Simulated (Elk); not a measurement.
Files that Elk wrote for Eu, in atomic units. The calculation used DFT, PBE, all-electron APW+lo, Dirac cores, scalar-relativistic bands (Elk 11.2.3 with local patches).

```
CELL_PARAMETERS angstrom
1.99707 -3.47971 0.00000
1.99707 3.47971 0.00000
0.00000 0.00000 6.34073
ATOMIC_POSITIONS crystal
Eu 0.83687 0.16313 0.75000
Eu 0.16313 0.83687 0.25000
```

Structure from Materials Project entry mp-21462 (possibly hypothetical), not relaxed further.

The runs use a Γ-centred 10×10×5 k mesh, Fermi–Dirac smearing of 0.0816 eV, R·Kmax = 8 on the mean sphere radius, lmax = 10, spin-polarised from start moments Eu1 up, Eu2 up, ending with a cell moment of 15.43 μB; no run of a second program bears this one out, and levels, gaps and moments can depend on Elk's basis and start.

Semilocal functionals without a Hubbard term describe localised f shells poorly; where the shell is localised, the real material differs.

EVALCORE.OUT

```
Species :    1 (Eu), atom :    1
 n =  1, l =  0, k =  1 :   -1775.496354    
 n =  2, l =  0, k =  1 :   -291.1514613    
 n =  2, l =  1, k =  1 :   -276.1783470    
 n =  2, l =  1, k =  2 :   -252.3623529    
 n =  3, l =  0, k =  1 :   -63.82629418    
 n =  3, l =  1, k =  1 :   -57.36486523    
 n =  3, l =  1, k =  2 :   -52.50976704    
 n =  3, l =  2, k =  2 :   -41.33836006    
 n =  3, l =  2, k =  3 :   -40.28207686    
 n =  4, l =  0, k =  1 :   -12.41449297    
 n =  4, l =  1, k =  1 :   -9.918674104    
 n =  4, l =  1, k =  2 :   -8.846632121    
 n =  4, l =  2, k =  2 :   -4.740227542    
 n =  4, l =  2, k =  3 :   -4.547724100    
Species :    1 (Eu), atom :    2
 n =  1, l =  0, k =  1 :   -1775.496354    
 n =  2, l =  0, k =  1 :   -291.1514613    
 n =  2, l =  1, k =  1 :   -276.1783470    
 n =  2, l =  1, k =  2 :   -252.3623529    
 n =  3, l =  0, k =  1 :   -63.82629418    
 n =  3, l =  1, k =  1 :   -57.36486523    
 n =  3, l =  1, k =  2 :   -52.50976704    
 n =  3, l =  2, k =  2 :   -41.33836006    
 n =  3, l =  2, k =  3 :   -40.28207686    
 n =  4, l =  0, k =  1 :   -12.41449297    
 n =  4, l =  1, k =  1 :   -9.918674104    
 n =  4, l =  1, k =  2 :   -8.846632121    
 n =  4, l =  2, k =  2 :   -4.740227542    
 n =  4, l =  2, k =  3 :   -4.547724100
```

LINENGY.OUT

```
Species : 1 (Eu), atom : 1
 APW functions :
  l = 0, energy derivative = 0 :   0.1500000000    
  l = 1, energy derivative = 0 :   0.1500000000    
  l = 2, energy derivative = 0 :   0.1500000000    
  l = 3, energy derivative = 0 :   0.1500000000    
  l = 4, energy derivative = 0 :   0.1500000000    
  l = 5, energy derivative = 0 :   0.1500000000    
  l = 6, energy derivative = 0 :   0.1500000000    
  l = 7, energy derivative = 0 :   0.1500000000    
  l = 8, energy derivative = 0 :   0.1500000000    
  l = 9, energy derivative = 0 :   0.1500000000    
  l = 10, energy derivative = 0 :   0.1500000000    
 local-orbital functions :
  l.o. = 1, l = 0, energy derivative = 0 :   0.1500000000    
  l.o. = 1, l = 0, energy derivative = 1 :   0.1500000000    
  l.o. = 2, l = 1, energy derivative = 0 :   0.1500000000    
  l.o. = 2, l = 1, energy derivative = 1 :   0.1500000000    
  l.o. = 3, l = 2, energy derivative = 0 :   0.1500000000    
  l.o. = 3, l = 2, energy derivative = 1 :   0.1500000000    
  l.o. = 4, l = 3, energy derivative = 0 :   0.1500000000    
  l.o. = 4, l = 3, energy derivative = 1 :   0.1500000000    
  l.o. = 5, l = 3, energy derivative = 0 :   0.1500000000    
  l.o. = 5, l = 3, energy derivative = 0 :   0.2317335047    
  l.o. = 6, l = 0, energy derivative = 0 :   0.1500000000    
  l.o. = 6, l = 0, energy derivative = 0 :   -1.300032999    
  l.o. = 7, l = 1, energy derivative = 0 :   0.1500000000    
  l.o. = 7, l = 1, energy derivative = 0 :  -0.5183164699    
  l.o. = 8, l = 3, energy derivative = 0 :   0.1500000000    
  l.o. = 8, l = 3, energy derivative = 1 :   0.1500000000    
  l.o. = 8, l = 3, energy derivative = 2 :   0.1500000000    
Species : 1 (Eu), atom : 2
 APW functions :
  l = 0, energy derivative = 0 :   0.1500000000    
  l = 1, energy derivative = 0 :   0.1500000000    
  l = 2, energy derivative = 0 :   0.1500000000    
  l = 3, energy derivative = 0 :   0.1500000000    
  l = 4, energy derivative = 0 :   0.1500000000    
  l = 5, energy derivative = 0 :   0.1500000000    
  l = 6, energy derivative = 0 :   0.1500000000    
  l = 7, energy derivative = 0 :   0.1500000000    
  l = 8, energy derivative = 0 :   0.1500000000    
  l = 9, energy derivative = 0 :   0.1500000000    
  l = 10, energy derivative = 0 :   0.1500000000    
 local-orbital functions :
  l.o. = 1, l = 0, energy derivative = 0 :   0.1500000000    
  l.o. = 1, l = 0, energy derivative = 1 :   0.1500000000    
  l.o. = 2, l = 1, energy derivative = 0 :   0.1500000000    
  l.o. = 2, l = 1, energy derivative = 1 :   0.1500000000    
  l.o. = 3, l = 2, energy derivative = 0 :   0.1500000000    
  l.o. = 3, l = 2, energy derivative = 1 :   0.1500000000    
  l.o. = 4, l = 3, energy derivative = 0 :   0.1500000000    
  l.o. = 4, l = 3, energy derivative = 1 :   0.1500000000    
  l.o. = 5, l = 3, energy derivative = 0 :   0.1500000000    
  l.o. = 5, l = 3, energy derivative = 0 :   0.2317335047    
  l.o. = 6, l = 0, energy derivative = 0 :   0.1500000000    
  l.o. = 6, l = 0, energy derivative = 0 :   -1.300032999    
  l.o. = 7, l = 1, energy derivative = 0 :   0.1500000000    
  l.o. = 7, l = 1, energy derivative = 0 :  -0.5183164699    
  l.o. = 8, l = 3, energy derivative = 0 :   0.1500000000    
  l.o. = 8, l = 3, energy derivative = 1 :   0.1500000000    
  l.o. = 8, l = 3, energy derivative = 2 :   0.1500000000
```

LSJ.OUT

```
Expectation values are computed only over the muffin-tin
Species : 1 (Eu)
 atom : 1
  L :  -0.4944718115E-19  0.3787915270E-18 -0.8814023679E-15
  S :    0.000000000       0.000000000       3.512076620    
  J :  -0.4944718115E-19  0.3787915270E-18   3.512076620    
 atom : 2
  L :  -0.4944718115E-19  0.3787915270E-18 -0.8814023679E-15
  S :    0.000000000       0.000000000       3.512076620    
  J :  -0.4944718115E-19  0.3787915270E-18   3.512076620
```

**Question.** The reference level, the Fermi level, lies at 0.16731 Ha. How far below it, in eV, is the 3d3/2 level of the first atom?

**Answer.** 1129.4 eV.

Timing: the Elk run behind this (2 atoms in its input) took 6.6 min of wall time on one thread (processor not recorded).
